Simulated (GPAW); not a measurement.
# Mo (Im-3m) in GPAW: notebook, part 2 of 2

GPAW 26.7.0. Earlier steps stand in the parts before.

## (4) Relaxation of cell and atoms, PBEsol+D4, target pressure 1 GPa, at which the enthalpy is minimised

The input, run.py:

```python
from ase.calculators.mixing import SumCalculator
from ase.filters import FrechetCellFilter
from ase.io import read, write
from ase.optimize import FIRE
from ase.units import GPa
from dftd4.ase import DFTD4
from gpaw import GPAW, PW, setup_paths

setup_paths.insert(0, '.')

atoms = read('Mo.xyz')

calc = GPAW(mode=PW(600),
            xc='PBEsol',
            kpts={'size': (12, 12, 12), 'gamma': True},
            occupations={'name': 'fermi-dirac', 'width': 0.05},
            nbands=16,
            convergence={'density': 1e-05, 'forces': 0.0001},
            maxiter=150,
            txt='gpaw.txt')
atoms.calc = SumCalculator([calc, DFTD4(method='pbesol')])
opt = FIRE(FrechetCellFilter(atoms, scalar_pressure=1 * GPa), trajectory='relax.traj', logfile='-')
done = opt.run(fmax=0.02, steps=100)
calc.write('gs.gpw')
write('result.traj', atoms)
print('Converged:', done)
print('Cell:', atoms.cell.cellpar().round(4))
print('Volume:', round(atoms.get_volume(), 4))
print(atoms.get_scaled_positions().round(5))
```

The input, Mo.xyz:

```xyz
1
Lattice="-1.5838089719 1.5838089719 1.5838089719 1.5838089719 -1.5838089719 1.5838089719 1.5838089719 1.5838089719 -1.5838089719" Properties=species:S:1:pos:R:3 pbc="T T T"
Mo     0.0000000000      0.0000000000      0.0000000000
```

Potentials or basis: PAW data sets generated in the run's folder for this functional, pw.

On the command line:

```console
gpaw-setup -f PBEsol Mo
OMP_NUM_THREADS=1 python run.py
```

gpaw.txt:

```text
__  _  _
 | _ |_)|_||  |
 |__||  | ||/\| - 26.7.0

Input parameters:
  mode=PW(ecut=600.0),
  convergence={'density': 1e-05, 'forces': 0.0001},
  kpts=MonkhorstPack(size=(12, 12, 12), gamma=True),
  maxiter=150,
  nbands=16,
  occupations=Occupations(name='fermi-dirac', width=0.05),
  xc=XC(name='PBEsol')

Diagonalizing LCAO Hamiltonian
Converting LCAO to pw mode

       Mo

Atoms  # Å, Bohr magnetons
|   | symbol |        x |        y |        z |    initial magnetic moments |
|---|--------|----------|----------|----------|-----------------------------|
| 0 |     Mo | 0.000000 | 0.000000 | 0.000000 | ( 0.0000,  0.0000,  0.0000) |

Unit cell  # Å
| periodic |         x |         y |         z |  lengths |     angles |
|----------|-----------|-----------|-----------|----------|------------|
|      yes | -1.583809 |  1.583809 |  1.583809 | 2.743238 | 109.471221 |
|      yes |  1.583809 | -1.583809 |  1.583809 | 2.743238 | 109.471221 |
|      yes |  1.583809 |  1.583809 | -1.583809 | 2.743238 | 109.471221 |
[... 214 lines left out ...]
No gap
No difference between direct/indirect transitions

Stress tensor  # eV/Ang^3
|         x |        y |         z |
|-----------|----------|-----------|
|  0.062195 | 0.000000 | -0.000000 |
|  0.000000 | 0.062195 |  0.000000 |
| -0.000000 | 0.000000 |  0.062195 |

Forces  # eV/Ang
|        x |       y |       z |
|----------|---------|---------|
| -0.00000 | 0.00000 | 0.00000 |  # Mo   0

Interpolating wave functions to new cell

       Mo
[... 229 lines left out ...]
Stress tensor  # eV/Ang^3
|         x |         y |         z |
|-----------|-----------|-----------|
| -0.006585 |  0.000000 |  0.000000 |
|  0.000000 | -0.006585 | -0.000000 |
|  0.000000 | -0.000000 | -0.006585 |

Forces  # eV/Ang
|       x |       y |        z |
|---------|---------|----------|
| 0.00000 | 0.00000 | -0.00000 |  # Mo   0

Interpolating wave functions to new cell

       Mo
[... 229 lines left out ...]
Stress tensor  # eV/Ang^3
|         x |         y |         z |
|-----------|-----------|-----------|
| -0.110056 | -0.000000 |  0.000000 |
| -0.000000 | -0.110056 | -0.000000 |
|  0.000000 | -0.000000 | -0.110056 |

Forces  # eV/Ang
|        x |        y |        z |
|----------|----------|----------|
| -0.00000 | -0.00000 | -0.00000 |  # Mo   0

Interpolating wave functions to new cell

       Mo
[... 472 lines left out ...]
Stress tensor  # eV/Ang^3
|         x |         y |         z |
|-----------|-----------|-----------|
| -0.059491 | -0.000000 |  0.000000 |
| -0.000000 | -0.059491 | -0.000000 |
|  0.000000 | -0.000000 | -0.059491 |

Forces  # eV/Ang
|       x |        y |       z |
|---------|----------|---------|
| 0.00000 | -0.00000 | 0.00000 |  # Mo   0

Interpolating wave functions to new cell

       Mo
[... 229 lines left out ...]
Stress tensor  # eV/Ang^3
|         x |         y |         z |
|-----------|-----------|-----------|
| -0.023358 |  0.000000 |  0.000000 |
|  0.000000 | -0.023358 | -0.000000 |
|  0.000000 | -0.000000 | -0.023358 |

Forces  # eV/Ang
|       x |        y |       z |
|---------|----------|---------|
| 0.00000 | -0.00000 | 0.00000 |  # Mo   0

Interpolating wave functions to new cell

       Mo
[... 952 lines left out ...]
Stress tensor  # eV/Ang^3
|         x |         y |         z |
|-----------|-----------|-----------|
| -0.025802 |  0.000000 | -0.000000 |
|  0.000000 | -0.025802 |  0.000000 |
| -0.000000 |  0.000000 | -0.025802 |

Forces  # eV/Ang
|       x |       y |       z |
|---------|---------|---------|
| 0.00000 | 0.00000 | 0.00000 |  # Mo   0

Interpolating wave functions to new cell

       Mo
[... 227 lines left out ...]
Stress tensor  # eV/Ang^3
|         x |         y |         z |
|-----------|-----------|-----------|
| -0.026871 |  0.000000 |  0.000000 |
|  0.000000 | -0.026871 |  0.000000 |
|  0.000000 |  0.000000 | -0.026871 |

Forces  # eV/Ang
|       x |       y |        z |
|---------|---------|----------|
| 0.00000 | 0.00000 | -0.00000 |  # Mo   0

Interpolating wave functions to new cell

       Mo
[... 227 lines left out ...]
Stress tensor  # eV/Ang^3
|         x |         y |         z |
|-----------|-----------|-----------|
| -0.028025 |  0.000000 |  0.000000 |
|  0.000000 | -0.028025 |  0.000000 |
|  0.000000 |  0.000000 | -0.028025 |

Forces  # eV/Ang
|       x |       y |       z |
|---------|---------|---------|
| 0.00000 | 0.00000 | 0.00000 |  # Mo   0

# Writing to gs.gpw (mode='')
```

Wall time 79 s (1 thread of Intel Xeon Platinum 8488C (Sapphire Rapids), shared host); peak memory 0.22 GiB.

Results:

| Item | Value |
| --- | --- |
| Free energy | -12.4779 eV |
| Relaxed volume | 15.06 Å³/atom |
| Relaxed cell | a = 2.694 Å, b = 2.694 Å, c = 2.694 Å, α = 109.47°, β = 109.47°, γ = 109.47° |
| Space group after relaxing (to 0.05 Å) | Im-3m (No. 229) |
| Energy change on relaxing (the enthalpy is what falls) | -33.5 meV/atom |
| Ionic steps | 12 |
| Pressure after relaxing | 0.9 GPa |
| Band gap on the k mesh | none (metal or under the smearing width) |
| Dispersion energy per atom | -0.368 eV |

The path:
| step | energy change (eV) | largest force (eV/Å) | pressure (GPa) | volume (Å³) |
| --- | --- | --- | --- | --- |
| 1 | 0.0000 | 0.0000 | -13.20 | 15.89 |
| 2 | -0.0327 | 0.0000 | -2.44 | 15.23 |
| 3 | -0.0067 | 0.0000 | 13.80 | 14.46 |
| 4 | -0.0165 | 0.0000 | 10.85 | 14.59 |
| 5 | -0.0283 | 0.0000 | 5.86 | 14.81 |
| 6 | -0.0336 | 0.0000 | 0.19 | 15.09 |
| 7 | -0.0336 | 0.0000 | 0.24 | 15.09 |
| 8 | -0.0336 | 0.0000 | 0.32 | 15.09 |
| 9 | -0.0336 | 0.0000 | 0.43 | 15.08 |
| 10 | -0.0336 | 0.0000 | 0.58 | 15.07 |
| 11 | -0.0335 | 0.0000 | 0.74 | 15.07 |
| 12 | -0.0335 | 0.0000 | 0.93 | 15.06 |

Final structure:
```xyz
1
Lattice="-1.5555 1.5555 1.5555 1.5555 -1.5555 1.5555 1.5555 1.5555 -1.5555" Properties=species:S:1:pos:R:3 pbc="T T T"
Mo    0.0000    0.0000    0.0000
```

Caveat: the real-space grid changes only in steps as the cell moves; pairwise dispersion overbinds metals, which lowers pressure and volume.

## (5) Relaxation of cell and atoms, RPBE+D3(BJ)

The input, run.py:

```python
from ase.calculators.mixing import SumCalculator
from ase.filters import FrechetCellFilter
from ase.io import read, write
from ase.optimize import BFGS
from dftd3.ase import DFTD3
from gpaw import GPAW, PW

atoms = read('POSCAR')

calc = GPAW(mode=PW(600),
            xc='RPBE',
            kpts={'size': (12, 12, 12), 'gamma': True},
            occupations={'name': 'fermi-dirac', 'width': 0.05},
            nbands=16,
            convergence={'density': 1e-05, 'forces': 0.0001},
            maxiter=150,
            txt='gpaw.txt')
atoms.calc = SumCalculator([calc, DFTD3(method='rpbe', damping='d3bj')])
opt = BFGS(FrechetCellFilter(atoms), trajectory='relax.traj', logfile='-')
done = opt.run(fmax=0.01, steps=40)
calc.write('gs.gpw')
write('result.traj', atoms)
print('Converged:', done)
print('Cell:', atoms.cell.cellpar().round(4))
print('Volume:', round(atoms.get_volume(), 4))
print(atoms.get_scaled_positions().round(5))
```

The input, POSCAR:

```
Mo
1.0
   -1.5838089719      1.5838089719      1.5838089719
    1.5838089719     -1.5838089719      1.5838089719
    1.5838089719      1.5838089719     -1.5838089719
Mo
1
Direct
    0.0000000000      0.0000000000      0.0000000000
```

Potentials or basis: the program's PAW data sets (release 1.2.1) made for this functional, pw.

On the command line:

```console
OMP_NUM_THREADS=1 python run.py
```

Run time: 26 s. Hardware: 1 thread of Intel Xeon Platinum 8488C (Sapphire Rapids), shared host; peak memory 0.18 GiB.

Results (log left out):

```yaml
Free_energy: -15.1669 eV
Relaxed_volume: 13.58 Å³/atom
Relaxed_cell: a = 2.603 Å, b = 2.603 Å, c = 2.603 Å, α = 109.47°, β = 109.47°, γ = 109.47°
Space_group_after_relaxing_to_0.05_Å: Im-3m (No. 229)
Energy_gained_by_relaxing: 361.3 meV/atom
Ionic_steps: 4
Pressure_after_relaxing: 0.0 GPa
Band_gap_on_the_k_mesh: none (metal or under the smearing width)
Dispersion_energy_per_atom: -4.835 eV
```

The path:
| step | energy change (eV) | largest force (eV/Å) | pressure (GPa) | volume (Å³) |
| --- | --- | --- | --- | --- |
| 1 | 0.0000 | 0.0000 | -44.02 | 15.89 |
| 2 | -0.3465 | 0.0000 | 11.79 | 13.18 |
| 3 | -0.3611 | 0.0000 | -1.63 | 13.64 |
| 4 | -0.3613 | 0.0000 | -0.03 | 13.58 |

Final structure:
```cif
data_structure
_symmetry_space_group_name_H-M 'P 1'
_symmetry_Int_Tables_number 1
_cell_length_a 2.6031
_cell_length_b 2.6031
_cell_length_c 2.6031
_cell_angle_alpha 109.471
_cell_angle_beta 109.471
_cell_angle_gamma 109.471
_cell_volume 13.58
loop_
_atom_site_label
_atom_site_type_symbol
_atom_site_fract_x
_atom_site_fract_y
_atom_site_fract_z
_atom_site_occupancy
Mo1 Mo 0.00000 0.00000 0.00000 1
```

Levels at points of the mesh, in eV from the Fermi level:
| k point | band 3 | band 4 | band 5 | band 6 | band 7 | band 8 | band 9 | band 10 | band 11 | band 12 |
| --- | --- | --- | --- | --- | --- | --- | --- | --- | --- | --- |
| (0.00, 0.00, 0.00) | -34.33 | -34.33 | -7.50 | -1.63 | -1.63 | -1.63 | 1.88 | 1.88 | 15.47 | 15.47 |
| (0.50, 0.50, 0.00) | -34.98 | -34.35 | -6.11 | -4.05 | 2.02 | 2.31 | 2.75 | 5.75 | 12.52 | 13.97 |
| (0.50, 0.50, 0.50) | -35.75 | -35.75 | -6.51 | -6.51 | 4.79 | 4.79 | 4.79 | 10.39 | 10.39 | 10.39 |

Caveat: the real-space grid changes only in steps as the cell moves; pairwise dispersion overbinds metals, which lowers pressure and volume.

## (6) Summary

| level | potentials or basis | cell | optimizer | fmax | max steps | target pressure | gap on the mesh (eV) | pressure (GPa) | relaxed volume (Å³/atom) |
| --- | --- | --- | --- | --- | --- | --- | --- | --- | --- |
| PBE+D4 | GPAW PAW data sets (gpaw-data 1.2.1), pw | relaxed to 1 GPa | BFGS | 0.05 eV/Å | 60 | 1 GPa | none | 1.0 | - |
| PBEsol+D3(BJ) | PAW data sets generated in the run's folder for this functional, pw | relaxed | LBFGS | 0.02 eV/Å | 100 | - | none | -0.2 | 14.89 |
| PBEsol+D4 | PAW data sets generated in the run's folder for this functional, pw | relaxed to 1 GPa | FIRE | 0.02 eV/Å | 100 | 1 GPa | none | 0.9 | - |
| RPBE+D3(BJ) | the program's PAW data sets (release 1.2.1) made for this functional, pw | relaxed | BFGS | 0.01 eV/Å | 40 | - | none | 0.0 | 13.58 |

Alike in all rows: task relaxation of cell and atoms; no spin polarisation; k mesh 12 × 12 × 12; cutoff (eV) 600; smearing fermi-dirac 0.05 eV.

Caveats: the real-space grid changes only in steps as the cell moves; pairwise dispersion overbinds metals, which lowers pressure and volume.

Total energies depend on the potentials used, so only differences within one code and one set of settings carry meaning.
